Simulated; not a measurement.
Level of theory: DFT PBE, scalar-relativistic, plane waves, PAW. All cells share a 420 eV cutoff and Γ-centred k meshes spaced at most about 0.3 Å⁻¹ (2π included). No spin polarisation.

Each guess is relaxed in cell and atoms at zero pressure, on a coarse mesh first where it starts far from rest and then on a converged one. The steps can't lower the symmetry of the start, but it can rise. Energies are static (0 K, no zero-point motion).

Two unrelaxed guesses for NaH:

Guess 1.

Space group P-6m2 (No. 187). a = 2.809 Å, b = 2.809 Å, c = 2.735 Å, α = 90.00°, β = 90.00°, γ = 120.00°
```
atom  site  symmetry       x       y       z
  Na    1b      -6m2  0.0000  0.0000  0.5000
   H    1c      -6m2  0.3333  0.6667  0.0000
```

Guess 2.

Space group P6_3/mmc (No. 194). a = 2.827 Å, b = 2.827 Å, c = 10.835 Å, α = 90.00°, β = 90.00°, γ = 120.00°
```tsv
atom	site	symmetry	x	y	z
Na	4f	3m.	0.6667	0.3333	0.8771
H	2a	-3m.	0.0000	0.0000	0.0000
H	2d	-6m2	0.6667	0.3333	0.2500
```

Question: Which guess leads to the lower structure, and by how much?

Answer: Guess 2 ends lower, by 60 meV/atom. Guess 1: P-6m2 at 9.3 Å³/atom → P-6m2 (tungsten carbide type) at 14.3 Å³/atom; Guess 2: P6_3/mmc at 9.4 Å³/atom → P6_3/mmc at 14.2 Å³/atom. Counting H atoms around Na (those within 1.25 times the shortest such distance or 1.15 times the sum of covalent radii), the end of guess 1 and the end of guess 2 both have Na 6. End of guess 1. Conventional cell: a = 3.308 Å, c = 3.025 Å. Na has 6 H at 2.44 Å; around H lie 6 Na at 2.44 Å. End of guess 2. Conventional cell: a = 3.377 Å, c = 11.490 Å. Around Na lie 6 H at 2.40–2.44 Å; H on a site of symmetry -3m has 6 Na at 2.40 Å; H on a site of symmetry -6m2 has 6 Na at 2.44 Å.

Cells without such a test can be saddle points. Shaken at random and relaxed again, the end of guess 2 came back. Neither end is the lowest form computed: that has the rock salt type, space group Fm-3m (No. 225), is reached from a cell as deposited in COD and lies 23 meV/atom below the better end. With hydrogen, zero-point motion can shift such differences by 10 meV/atom or more. Some candidate types were left out of the draw beforehand, so a known form may be missing.
